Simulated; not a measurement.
Here is a calculation.

input.yaml

```yaml
crystal:
  lattice:
    - [0.0, 2.3656004428, 3.9098401324]
    - [2.1922454667, 0.0, 3.9098401324]
    - [2.1922454667, 2.3656004428, 0.0]
  atoms:
    - { symbol: I, position: [0.0, 0.0, 0.0] }
hamiltonian:
  xc: pbesol
  pseudopotentials: { kind: paw }
kpoints:
  mp_grid: { grid: [9, 9, 9] }
scf:
  occupations: { method: fermi_dirac, width: 0.05 }
output:
  forces: true
  stress: true
  eigenvalues: true
relax:
  f_tol: 0.01
  max_steps: 40
  cell: { stress_tol: 0.05, p_target: 5.0 }
```

Potentials or basis: built-in PAW.

Command:

```sh
$ dft run input.yaml --threads 2 --pin off --max-ram 5632MiB --backend cpu --events-out ev --progress --plain --runs-dir out
```

(1) Predict the relaxed cell.

(2) What does it give for the space group after relaxing (to 0.05 Å)?

(3) Estimate the band gap on the k mesh.

(4) Estimate the relaxed volume.

Results:

(1) a = 3.874 Å, b = 3.873 Å, c = 3.094 Å, α = 66.48°, β = 66.44°, γ = 47.08°.

(2) I4/mmm (No. 139).

(3) none (metal or under the smearing width).

(4) 30.60 Å³/atom.

Caveat: the volume moved by over 15 %; an odd number of electrons without spin polarisation forces a metal; a magnetic or distorted state may lie lower; the PAW data sets come from PBE, with cores solved anew for the run's functional, which leaves a small shift of forces and pressure.

The PBEsol cell relaxation behind this needed 6.6 s (wall time) on 2 threads of AMD EPYC 9R45 (Zen 5), with a peak memory of 0.43 GiB. The host was shared, and the program was a development build.
